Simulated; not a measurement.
TiSi:

```
CELL_PARAMETERS angstrom
3.79895 0.00000 0.00000
0.00000 1.80670 2.13948
0.00000 -1.80670 2.13948
ATOMIC_POSITIONS crystal
Ti 0.00000 0.04484 0.04484
Si 0.50000 0.55666 0.55666
```

The cell comes from a database or a generator and needn't be the stable form of this composition.

Base run:

| Property | Result |
| --- | --- |
| Program | unnamed code |
| Functional | PBEsol |
| Potentials or basis | built-in PAW |
| Cutoff | 420 eV (not typed: the program's choice for these potentials) |
| k mesh | 7 × 10 × 10 |
| Occupations | fermi-dirac, width 0.05 eV |
| Spin | no spin polarisation |
| Hubbard terms | Ti d U = 4 eV |

Its results: band gap on the k mesh none (metal or under the smearing width); pressure 2.3 GPa; largest force 0.063 eV/Å.

Problem. The run is repeated on the same cell with these changes: hubbard terms from Ti d U = 4 eV to Ti d U = 2 eV. What comes out?

Solution. Band gap on the k mesh none (metal or under the smearing width); pressure -1.8 GPa; largest force 0.048 eV/Å.

Caveats: U without spin polarisation on a metal has little footing; the PAW data sets come from PBE, with cores solved anew for the run's functional, which leaves a small shift of forces and pressure; the U is typed as a test and isn't derived for this compound.

Time and hardware: of two timed runs behind this (PBEsol+U band structure; inputs of 2 atoms), the shorter took 5.8 s of wall time and the longer 6.8 s, on 2 threads of Arm Neoverse V2. Launch command: `dft run input.yaml --threads 2 --pin off --max-ram 5632MiB --backend cpu --events-out ev --progress --plain --runs-dir out`. The hosts were shared, and the program was a development build.
